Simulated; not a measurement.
input.yaml for RbAu

```yaml
crystal:
  lattice:
    - [4.098, 0.0, 0.0]
    - [0.0, 4.098, 0.0]
    - [0.0, 0.0, 4.098]
  atoms:
    - { symbol: Rb, position: [0.5, 0.5, 0.5] }
    - { symbol: Au, position: [0.0, 0.0, 0.0] }
basis:
  ecutwfc: 420
kpoints:
  mp_grid: { kspacing: 0.44 }
hamiltonian:
  xc: pbesol
  hubbard: { sites: [{ species: Au, l: d, u_eff: 2.8 }], projectors: atomic }
scf:
  occupations: { method: tetrahedron_uncorrected }
output:
  forces: true
  stress: true
  eigenvalues: true
```

Command:

```bash
dft run input.yaml --threads 1 --pin off --max-ram 1331MiB --backend cpu --events-out ev --progress --plain --runs-dir out
```

Output, shortened (HF is the Harris–Foulkes energy, dr2 the density residual in eV):

```text
band count auto-derived: 19 (N_el = 28.0; filled up to band 14; 18 by the electrons, moments and atoms)
Pseudopotential: Rb, paw, valence charge 9, recommended cutoff 420 eV (normal)
Pseudopotential: Au, paw, valence charge 19, recommended cutoff 420 eV (normal)
Crystal: 2 atoms, lattice volume = 68.820 Å³
Basis set: ecut = 420 eV, 1357 PW (Γ), exchange–correlation on 60×60×60 points (8 copies of the dense FFT grid, shifted against one another)
Bands: 19, of which v1, the nominal top of the filled ones, is band 14 counted from 1 (13 counted from 0)
Symmetry: 48 space group operations
Space group: Pm-3m (ITA 221), of the structure as read, at distance tolerance 4.1e-5 Å
k-points: 10 of 64
PAW frozen core: Rb, regenerated for the run's functional, and the local potential with it (the file was generated under x = pbe(κ = 0.804, μ = 0.2195), c = pbe(β = 0.0667))
PAW frozen core: Au, regenerated for the run's functional, and the local potential with it (the file was generated under x = pbe(κ = 0.804, μ = 0.2195), c = pbe(β = 0.0667))
Initial density: superposition of atomic densities
SCF iter   1: HF=-16227.093071 eV  Δρ=9.93e-2  dr2=1.18e1
SCF iter   2: HF=-16224.511038 eV  Δρ=2.50e-2  dr2=8.53e-1
SCF iter   3: HF=-16224.297218 eV  Δρ=1.28e-2  dr2=2.51e-1
SCF iter   4: HF=-16224.202633 eV  Δρ=4.53e-3  dr2=2.06e-2
   ...
SCF iter   7: HF=-16224.198208 eV  Δρ=7.76e-5  dr2=4.92e-6
SCF iter   8: HF=-16224.198217 eV  Δρ=1.87e-5  dr2=2.08e-7
SCF iter   9: F=-16224.198217 eV  HF=-16224.198217 eV  Δρ=4.83e-6  dr2=2.75e-8
SCF 1 converged in 9 iterations: F = -16224.198217 eV  dr2 = 2.75e-8
SCF converged after 9 iterations
Free energy (F): -16224.198217 eV
E sigma→0 (E₀):  -16224.198217 eV
Fermi energy:    7.221751 eV
--- Forces (eV/Å), atoms counted from 1 ---
  atom   1  Rb    -0.00000000     0.00000000     0.00000000
  atom   2  Au    -0.00000000     0.00000000    -0.00000000
--- Stress (GPa, compression-positive) ---
       -0.381608      -0.000000       0.000000
       -0.000000      -0.381608       0.000000
        0.000000       0.000000      -0.381608
  P = ⅓ Tr σ = -0.3816 GPa (-3.816 kbar)
```

The inputs are trials, many of them unsound on purpose. Their numbers show the effect of the settings and aren't properties of the material. Under a U the state reached may not be the lowest.

Wall times with 2 atoms in the input: PBE single point, 1.9 s; PBEsol+U single point, 2.8 s. They ran on one thread (processor not recorded). This isn't a like-for-like benchmark. The program was a development build.
